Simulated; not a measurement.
# SnSe2 (P-3m1): further runs, part 2 of 2

### Step 3. Band structure, RPBE

Contents of input.yaml:

```yaml
crystal:
  lattice:
    - [3.811, 0.0, 0.0]
    - [-1.9055, 3.3004228138, 0.0]
    - [0.0, 0.0, 6.136]
  atoms:
    - { symbol: Sn, position: [0.0, 0.0, 0.0] }
    - { symbol: Se, position: [0.6666666667, 0.3333333333, 0.751] }
    - { symbol: Se, position: [0.3333333333, 0.6666666667, 0.249] }
hamiltonian:
  xc: rpbe
  pseudopotentials: { kind: paw }
kpoints:
  mp_grid: { grid: [8, 8, 5] }
  band_path:
    path:
      - [[0.0, 0.0, 0.0], [0.5, 0.0, 0.0], [0.3333333333, 0.3333333333, 0.0], [0.0, 0.0, 0.0], [0.0, 0.0, 0.5], [0.5, 0.0, 0.5], [0.3333333333, 0.3333333333, 0.5], [0.0, 0.0, 0.5]]
      - [[0.5, 0.0, 0.5], [0.5, 0.0, 0.0]]
      - [[0.3333333333, 0.3333333333, 0.0], [0.3333333333, 0.3333333333, 0.5]]
    npoints: 14
scf:
  occupations: { method: fermi_dirac, width: 0.05 }
  n_extra_bands: 7
output:
  forces: true
  stress: true
  eigenvalues: true
  fatbands: false
```

Potentials or basis: built-in PAW.

Started as:

```bash
$ dft run input.yaml --threads 2 --pin off --max-ram 5632MiB --backend cpu --events-out ev --progress --plain --runs-dir out
```

Output:

```text
Warning: RAYON_NUM_THREADS=2 ignored (pool sized by the plan → 2); use --threads N
scf.n_extra_bands = 7 over 23 filled bands (N_el = 46.0): the run solves 30 bands
Engine: dft, x86_64-unknown-linux-gnu
Pseudopotentials: kind: paw
Pseudopotential: Sn, paw, valence charge 14, recommended cutoff 420 eV (normal), Sn.paw
Pseudopotential: Se, paw, valence charge 16, recommended cutoff 420 eV (normal), Se.paw
Functional definition: RPBE
  parameter kappa = 0.804
  parameter beta = 0.06672455060314922
  exchange = rpbe_x(kappa = kappa, mu = beta*pi^2/3)
  correlation = pbe_c(beta = beta)
Crystal: 3 atoms, lattice volume = 77.178 Å³
Basis set: ecut = 420 eV, 1485 PW (Γ), exchange–correlation on 54×54×90 points (8 copies of the dense FFT grid, shifted against one another)
Bands: 30, of which v1, the nominal top of the filled ones, is band 23 counted from 1 (22 counted from 0)
Symmetry: 12 space group operations
Space group: P-3m1 (ITA 164), of the structure as read, at distance tolerance 4.3e-5 Å
k-points: 40 of 320
Non-local potential: Sn, projectors of the file, l = 0: 2, l = 1: 2, l = 2: 2, l = 3: 2
Non-local potential: Se, projectors of the file, l = 0: 2, l = 1: 2, l = 2: 3, l = 3: 1
PAW form: soft (Blöchl's): semilocal exchange-correlation on the pseudo side does not see the compensation charge
PAW frozen core: Sn, regenerated for the run's functional, and the local potential with it (the file was generated under x = pbe(κ = 0.804, μ = 0.2195149727645171), c = pbe(β = 0.06672455060314922))
PAW frozen core: Se, regenerated for the run's functional, and the local potential with it (the file was generated under x = pbe(κ = 0.804, μ = 0.2195149727645171), c = pbe(β = 0.06672455060314922))
PAW one-centre angular grid: Sn, 590 points (default); XC on 64 Gauss nodes
PAW one-centre angular grid: Se, 590 points (default); XC on 64 Gauss nodes
Initial density: superposition of atomic densities (neutral atoms: chi_scale 0, normalization atom), corrected by the library's trained network
Initial wavefunctions: pseudopotential atomic-orbital guess
Functional: x = rpbe, c = pbe(β = 0.06672455060314922)
SCF iter   1: F=—  HF=-16983.851748 eV  |F-HF|=—  |Δ(HF+E_count)|=         —  Δρ=3.44e-3  dr2=7.98e-3  ethr=1.77e-3  ⟨swp⟩=6.4  Hψ=5377  notcnv=0  defer=13
preconditioner: auto → Resta (q_TF=auto, 2.503 Å⁻¹)  ε∞=2.5  [insulator: Δε(μ)=0.904 eV  Ē_g=17.530 eV  σ=0.050 eV  W_gap=1.00  n_scr=22 (ndim 8)  ℏωp=21.6 eV  f_vac=0.080  D(μ)=0.00/eV (n_scr^D=0)  ε∞_Penn≈2.5]
SCF iter   2: F=—  HF=-16983.850392 eV  |F-HF|=—  |Δ(HF+E_count)|=   1.36e-3  Δρ=1.65e-3  dr2=1.30e-3  ethr=1.73e-5  ⟨swp⟩=3.0  Hψ=2629  notcnv=0  defer=79
SCF iter   3: F=—  HF=-16983.850791 eV  |F-HF|=—  |Δ(HF+E_count)|=   4.00e-4  Δρ=6.68e-4  dr2=2.49e-4  ethr=2.83e-6  ⟨swp⟩=2.8  Hψ=2089  notcnv=0  defer=79
SCF iter   4: F=—  HF=-16983.850955 eV  |F-HF|=—  |Δ(HF+E_count)|=   1.64e-4  Δρ=1.20e-4  dr2=1.29e-5  ethr=5.42e-7  ⟨swp⟩=2.0  Hψ=1441  notcnv=0  defer=79
SCF iter   5: F=—  HF=-16983.850970 eV  |F-HF|=—  |Δ(HF+E_count)|=   1.49e-5  Δρ=4.40e-5  dr2=2.32e-6  ethr=2.80e-8  ⟨swp⟩=2.9  Hψ=2051  notcnv=0  defer=79
SCF iter   6: F=—  HF=-16983.850976 eV  |F-HF|=—  |Δ(HF+E_count)|=   5.86e-6  Δρ=1.08e-5  dr2=1.33e-7  ethr=5.04e-9  ⟨swp⟩=2.7  Hψ=2014  notcnv=0  defer=79
SCF iter   7: F=-16983.850977 eV  HF=-16983.850976 eV  |F-HF|=3.56e-8  |Δ(HF+E_count)|=   6.60e-7  Δρ=2.94e-6  dr2=1.03e-8  ethr=2.17e-10  ⟨swp⟩=9.8  Hψ=6202  notcnv=0
SCF 1 converged in 7 iterations: F = -16983.850977 eV  dr2 = 1.03e-8
NSCF: frozen V_eff on 129 k-points
SCF converged after 7 iterations
Free energy (F): -16983.850977 eV
Harris-Foulkes:  -16983.850976 eV  (|F-HF|=3.56e-8)
Internal energy: -16983.850967 eV  (E = F + TS)
E sigma→0 (E₀):  -16983.850972 eV
Entropy (-TS):   -0.000010 eV (-0.003 meV/atom)
Fermi energy:    8.668809 eV
--- Per-component energies (eV) ---
  E_band       = -852.070813
  E_kinetic    = 426.312119
  E_local      = -6097.621601  (includes V_loc(G=0)·N_el)
  E_nonlocal   = -1226.544677
  E_hartree    = 3129.110535
  E_xc         = -591.401708
  E_vxc        = -291.344758  (∫ρ·V_xc dr)
  E_paw        = -7982.986879  (= ΣΔE_a)
  E_vpaw       = 78.907652  (= ΣTr[D̂ρ^β])
  E_aug_tail   = -0.001213  (compensation charges beyond the density's cutoff)
  E_ewald      = -4640.194622
  E_core_change = -0.522921  (= ΣΔE_core)
  E_smearing   = -0.000010  (= −TS)
  E_closure    = 0.000000  (closes the sum)
  Σ components = -16983.850977   (vs F -16983.850977, Δ=0.00e0)
--- Forces (eV/Å), atoms counted from 1 ---
  atom   1  Sn     0.00000000     0.00000000     0.00000000
  atom   2  Se    -0.00000000    -0.00000000    -0.83232927
  atom   3  Se     0.00000000     0.00000000     0.83232927
  max |Σ_I F_I| component: 9.25e-18 eV/Å
--- Stress (GPa, compression-positive) ---
        6.863387      -0.000000       0.000000
       -0.000000       6.863387       0.000000
        0.000000       0.000000       8.406158
  P = ⅓ Tr σ = 7.3776 GPa (73.776 kbar)
--- Band table (eV; the first three rows and the last of 40) ---
  k-point 0: bands = ["-38.5277", "-38.5277", "-38.5277", "-38.5277", "-38.4914", "-38.4914", "-38.4907", "-38.4907", "-38.4772", "-38.4770", "-13.0906", "-13.0906", "-13.0543", "-13.0393", "-13.0393", "-5.7482", "-3.9757", "2.2046", "7.5189", "7.5189", "7.8162", "7.8162", "8.2015", "9.4355", "11.2572", "12.9058", "12.9058", "16.4266", "17.1758", "17.1758"]
  k-point 1: bands = ["-38.5277", "-38.5277", "-38.5277", "-38.5277", "-38.4913", "-38.4913", "-38.4908", "-38.4908", "-38.4772", "-38.4770", "-13.0906", "-13.0906", "-13.0542", "-13.0393", "-13.0393", "-5.6964", "-4.0866", "2.4753", "7.3761", "7.4800", "7.4800", "7.8756", "7.8756", "10.0570", "11.2634", "12.8103", "12.8103", "16.6373", "16.9552", "16.9552"]
  k-point 2: bands = ["-38.5277", "-38.5277", "-38.5277", "-38.5277", "-38.4912", "-38.4912", "-38.4909", "-38.4909", "-38.4771", "-38.4770", "-13.0906", "-13.0906", "-13.0542", "-13.0393", "-13.0393", "-5.5982", "-4.2751", "3.0080", "6.3876", "7.4347", "7.4347", "7.9548", "7.9548", "10.6416", "11.2467", "12.6637", "12.6637", "16.5553", "16.6826", "16.6826"]
  k-point 39: bands = ["-38.5275", "-38.5274", "-38.5272", "-38.5272", "-38.4913", "-38.4912", "-38.4912", "-38.4910", "-38.4767", "-38.4767", "-13.1254", "-13.0976", "-13.0455", "-13.0292", "-13.0202", "-3.7456", "-3.5496", "0.8745", "3.8573", "4.2147", "4.9090", "7.5628", "7.8292", "10.5427", "13.1438", "13.3771", "14.5775", "15.7250", "16.8031", "17.9817"]
```

Run time: 11 s. Hardware: 2 threads of Intel Xeon at 2.50GHz (Skylake/Cascade Lake), shared host; peak memory 0.44 GiB.

Results:

```yaml
Free_energy: -16983.8510 eV
Pressure: 7.4 GPa
Largest_force: 0.832 eV/Å
Band_gap_on_the_k_mesh: 0.89 eV, indirect (least direct gap 1.23 eV)
Band_gap_along_the_path: 0.81 eV, indirect (least direct gap 1.23 eV)
```

Forces in eV/Å, atoms in the order of the input:
```
Sn   0.000  0.000  0.000
Se   0.000  0.000 -0.832
Se   0.000  0.000  0.832
```

Stress tensor (GPa, compression positive):
```
6.86 0.00 0.00
0.00 6.86 0.00
0.00 0.00 8.41
```

Levels at the corners of the path, in eV from the valence-band top:
| point | band 21 | band 22 | band 23 | band 24 | band 25 | band 26 |
| --- | --- | --- | --- | --- | --- | --- |
| Γ | -0.43 | -0.43 | -0.04 | 1.19 | 3.01 | 4.66 |
| M | -2.70 | -1.19 | -0.34 | 1.18 | 3.87 | 5.51 |
| K | -3.36 | -1.53 | -1.53 | 1.48 | 6.68 | 6.68 |
| Γ | -0.43 | -0.43 | -0.04 | 1.19 | 3.01 | 4.66 |
| A | -0.82 | -0.28 | -0.28 | 2.48 | 2.99 | 4.39 |
| L | -2.02 | -0.85 | -0.72 | 0.90 | 4.34 | 4.92 |
| H | -3.72 | -0.41 | -0.41 | 2.56 | 4.82 | 4.82 |
| A | -0.82 | -0.28 | -0.28 | 2.48 | 2.99 | 4.39 |
| L | -2.02 | -0.85 | -0.72 | 0.90 | 4.34 | 4.92 |
| M | -2.70 | -1.19 | -0.34 | 1.18 | 3.87 | 5.51 |
| K | -3.36 | -1.53 | -1.53 | 1.48 | 6.68 | 6.68 |
| H | -3.72 | -0.41 | -0.41 | 2.56 | 4.82 | 4.82 |

Caveat: the k mesh misses the band edges, so the gap on the mesh is wider than the one along the path; spin-orbit coupling is left out, which moves the levels of the heavy elements; this functional lacks dispersion, which binds the layers, so the pressure and a relaxed spacing across them are unreliable; the PAW data sets come from PBE, with cores solved anew for the run's functional, which leaves a small shift of forces and pressure.

### Step 4. Elastic constants, PBEsol

Contents of input.yaml:

```yaml
crystal:
  lattice:
    - [3.811, 0.0, 0.0]
    - [-1.9055, 3.3004228138, 0.0]
    - [0.0, 0.0, 6.136]
  atoms:
    - { symbol: Sn, position: [0.0, 0.0, 0.0] }
    - { symbol: Se, position: [0.6666666667, 0.3333333333, 0.751] }
    - { symbol: Se, position: [0.3333333333, 0.6666666667, 0.249] }
hamiltonian:
  xc: pbesol
  pseudopotentials: { kind: paw }
kpoints:
  mp_grid: { grid: [6, 6, 4] }
scf:
  occupations: { method: fixed }
output:
  forces: true
  stress: true
elastic:
  mode: clamped_ion
  stencil: two_point
```

Started as:

```bash
$ dft run input.yaml --threads 2 --pin off --max-ram 5632MiB --backend cpu --events-out ev --progress --plain --runs-dir out
```

It took 33 s on 2 threads of Intel Xeon at 2.50GHz (Skylake/Cascade Lake), shared host; peak memory 0.45 GiB.

Results (log left out):

- Free energy: -16799.1730 eV
- Pressure: 2.5 GPa
- Largest force: 0.592 eV/Å
- Band gap on the k mesh: 0.75 eV, indirect (least direct gap 1.01 eV)
- Voigt bulk modulus: 77 GPa

Forces on the atoms (eV/Å):
```
Sn   0.000  0.000  0.000
Se   0.000  0.000 -0.592
Se   0.000  0.000  0.592
```

Stress tensor (GPa, compression positive):
```
1.98 0.00 0.00
0.00 1.98 0.00
0.00 0.00 3.68
```

Levels at points of the mesh, in eV from the valence-band top:
| k point | band 20 | band 21 | band 22 | band 23 | band 24 | band 25 | band 26 | band 27 |
| --- | --- | --- | --- | --- | --- | --- | --- | --- |
| (0.00, 0.00, 0.00) | -0.70 | -0.39 | -0.39 | 0.00 | 1.01 | 2.84 | 4.59 | 4.59 |
| (0.00, 0.00, -0.50) | -0.79 | -0.79 | -0.23 | -0.23 | 2.40 | 2.81 | 4.32 | 4.32 |
| (0.00, -0.50, 0.00) | -2.93 | -2.70 | -1.23 | -0.30 | 1.10 | 3.70 | 5.34 | 5.44 |
| (0.00, -0.50, -0.50) | -2.53 | -2.01 | -0.85 | -0.70 | 0.81 | 4.16 | 4.77 | 5.75 |

Elastic tensor in Voigt notation (GPa, ions clamped, in the Cartesian axes of the cell as first typed):
```
127  49  57  -8   0   0
 49 127  57   8   0   0
 58  58 108   0   0   0
 -8   8   0  40   0   0
  0   0   0   0  40  -8
  0   0   0   0  -8  39
```

Caveat: spin-orbit coupling is left out, which moves the levels of the heavy elements; this functional lacks dispersion, which binds the layers, so the pressure and a relaxed spacing across them are unreliable; the PAW data sets come from PBE, with cores solved anew for the run's functional, which leaves a small shift of forces and pressure.

### Step 5. Summary

| task | level | spin | k mesh | smearing | points for each segment of the path | atoms under strain | gap on the mesh (eV) | pressure (GPa) | largest force (eV/Å) |
| --- | --- | --- | --- | --- | --- | --- | --- | --- | --- |
| band structure | PBEsol | SOC, no magnetisation | 6 × 6 × 4 | fermi-dirac 0.05 eV | 14 | - | 0.70 | 2.6 | 0.59 |
| band structure | RPBE | off | 8 × 8 × 5 | fermi-dirac 0.05 eV | 14 | - | 0.89 | 7.4 | 0.83 |
| elastic constants | PBEsol | off | 6 × 6 × 4 | fixed | - | clamped | 0.75 | 2.5 | 0.59 |

Alike in all rows: potentials or basis built-in PAW; cell as given; cutoff (eV) 420.

The pressure there spans 2.5 GPa (PBEsol) to 7.4 GPa (RPBE); a positive pressure means that this level wants a larger cell, a negative one a smaller.

Caveats: this functional lacks dispersion, which binds the layers, so the pressure and a relaxed spacing across them are unreliable; the PAW data sets come from PBE, with cores solved anew for the run's functional, which leaves a small shift of forces and pressure; the k mesh misses the band edges, so the gap on the mesh is wider than the one along the path (some runs); spin-orbit coupling is left out, which moves the levels of the heavy elements (some runs).

Total energies depend on the potentials used, so only differences within one code and one set of settings carry meaning.
